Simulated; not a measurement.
## ZrOs, one cell by several methods

```
CELL_PARAMETERS angstrom
3.25218 0.00000 0.00000
0.00000 3.25218 0.00000
0.00000 0.00000 3.32563
ATOMIC_POSITIONS crystal
Zr 0.50000 0.50000 0.50000
Os 0.00000 0.00000 0.00000
```

Atom numbers follow the list: Zr1, Os2.

Structure from Materials Project entry mp-11541 (possibly hypothetical), not relaxed further. The listed cell was then made from it by scaling, straining or moving an atom.

No spin–orbit coupling, which matters for the heavy atoms here.

Levels of theory: DFT, PBE, PAW with the program's default frozen-core files, scalar-relativistic; DFT, PBE, all-electron LAPW, scalar-relativistic.

For PAW: a Γ-centred 11×11×11 k mesh, Fermi–Dirac smearing of 0.05 eV, cutoff 420 eV, no spin polarisation. LAPW targets a basis error of 0.25 meV/atom. The runs share mesh, smearing and spin set-up. Plane-wave (PAW) pressures include the program's estimate of the Pulay term.

Stress and pressure are positive in compression.

The change that made this cell: z strained by +1.5 % at fixed volume.

PAW results:

| quantity | PAW |
| --- | --- |
| pressure (GPa) | 1.16 |
| stress xx (GPa) | 2.70 |
| stress zz (GPa) | -1.94 |

(1) What does LAPW (all electrons) give for the same quantities?

Answers

(1) 
```csv
quantity,LAPW
pressure (GPa),1.16
stress xx (GPa),2.71
stress zz (GPa),-1.93
```

Timing: of two timed runs behind this (inputs of 2 atoms), the shorter took 9.9 s of wall time and the longer 72 s, on one thread of Intel Xeon Platinum 8259CL (Skylake/Cascade Lake). Launch command: `dft run input.yaml --threads 1 --pin off --max-ram 2048MiB --backend cpu --events-out ev --progress --plain --runs-dir out`. The hosts were shared, and the program was a development build.
